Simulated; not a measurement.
Ca2ThSi8O20, one structure, two calculations

Cell: an entry of the Crystallography Open Database (COD), its atoms then relaxed with PBE in this cell.

Space group I422 (No. 97); a = 7.4830, c = 14.8930 Å.

```csv
site,Wyckoff,site symmetry,x,y,z
Ca,4c,222.,0.5000,0.0000,0.0000
Th,2a,422,0.0000,0.0000,0.0000
Si,16k,1,0.3319,0.2520,0.1461
O12,8j,..2,0.7952,0.2952,0.2500
O16,16k,1,0.2562,0.1024,0.0804
O24,16k,1,0.2526,0.4516,0.1239
```

One atom of each set is listed; the run and its k-mesh use a cell of 31 atoms with edges of 9.13, 9.13, 9.13 Å.

First run. Computed with an electronic-structure code: DFT, PBE, plane waves and PAW, scalar-relativistic, 420 eV cutoff, Γ-centred 4×4×4 k-points, Fermi–Dirac smearing 0.02 eV.

| site | V_zz (10²¹ V/m²) | η |
| --- | --- | --- |
| Ca | -5.34 | 0.74 |
| Th | 48.0 | 0.00 |
| Si | -2.94 | 0.50 |
| O12 | 10.12 | 0.03 |
| O16 | 5.16 | 0.23 |
| O24 | 8.89 | 0.40 |

Second run. The same atoms and settings, except that spin–orbit coupling is included (fully relativistic PAW files).

Q: What does the second run give?

A: 

```csv
site,V_zz,η,change of V_zz
Ca,-5.35,0.73,-0.01
Th,48.5,0.00,+0.50
Si,-2.94,0.51,0.00
O12,10.13,0.03,+0.01
O16,5.18,0.23,+0.02
O24,8.90,0.40,+0.01
```

The largest change of V_zz is on Th, from 48.0 to 48.5. In per cent, |V_zz| changes by 0 on Ca, +1 on Th, 0 on Si, 0 on O (all sites that start above 0.5).

At this cell the principal stresses reach 5 GPa in size with PBE, which can matter for small gradients.

Time and hardware: of two timed runs behind this (inputs of 31 atoms), the shorter took 2.3 min of wall time and the longer 10 min, on one thread of Intel Xeon 6975P-C (Granite Rapids). Launch command: `dft run input.yaml --threads 1 --pin off --max-ram 3072MiB --backend cpu --events-out ev --progress --plain --runs-dir out`. The hosts were shared, and the program was a development build.
